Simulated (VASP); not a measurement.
Runs of VASP 6.6.1 on NiO2. It takes space group C2/m (No. 12, monoclinic). Conventional cell: a = 4.875 Å, b = 2.814 Å, c = 4.802 Å, α = 90.00°, β = 109.55°, γ = 90.00°. Ni (site symmetry 2/m) has 6 O at 1.92 to 1.95 Å as nearest neighbours. O (site symmetry m) is surrounded by 3 Ni at 1.92 to 1.95 Å. 

| task | level | cell | k mesh | cutoff (eV) | smearing | ladder | gap on the mesh (eV) | pressure (GPa) | moment (μB) | largest force (eV/Å) |
| --- | --- | --- | --- | --- | --- | --- | --- | --- | --- | --- |
| single point | PBE | as given | 11 × 11 × 6 | 520 | fermi-dirac 0.05 eV | - | (b) | -9.3 | 0.00 | 1.69 |
| single point | PBE | as given | 14 × 14 × 7 | 900 | gaussian 0.05 eV | - | 0.77 | -9.3 | 0.00 | 1.69 |
| single point | PBEsol | as given | 11 × 11 × 6 | 520 | fermi-dirac 0.05 eV | free | 0.65 | -16.7 | 0.00 | (a) |
| single point | PBE | atoms moved at random, drawn with an rms of 0.05 Å | 11 × 11 × 6 | 520 | fermi-dirac 0.05 eV | - | 0.64 | -12.5 | 0.00 | 2.30 |

Alike in all rows: potentials or basis VASP PAW PBE potentials, release 64 (Ni, O); spin collinear, ferromagnetic start.

Problem. Estimate the missing entries.

Solution. (a) 2.05; (b) 0.72.

Caveats: an odd mesh through Γ misses points on the zone boundary, where band edges often lie; forces of over 1 eV/Å show positions far from the minimum, so gaps and moduli don't describe the material at rest (some runs); so large a pressure means that the cell lies far from this level's equilibrium, or that cutoff or potentials fall short (some runs); the potentials were made for another functional, which shifts forces and pressure (some runs).

Wall-clock times with 3 atoms in the input: PBEsol single point, 98 s; PBE single point (3 runs), 3 to 6.9 min each. They ran on one MPI rank of Intel Xeon 6975P-C (Granite Rapids) or Intel Xeon Platinum 8488C (Sapphire Rapids). Launch command: `mpirun -np 1 vasp_std > vasp.out`. The times give a sense of scale, and aren't a controlled comparison. The hosts were shared, so the times are rough.
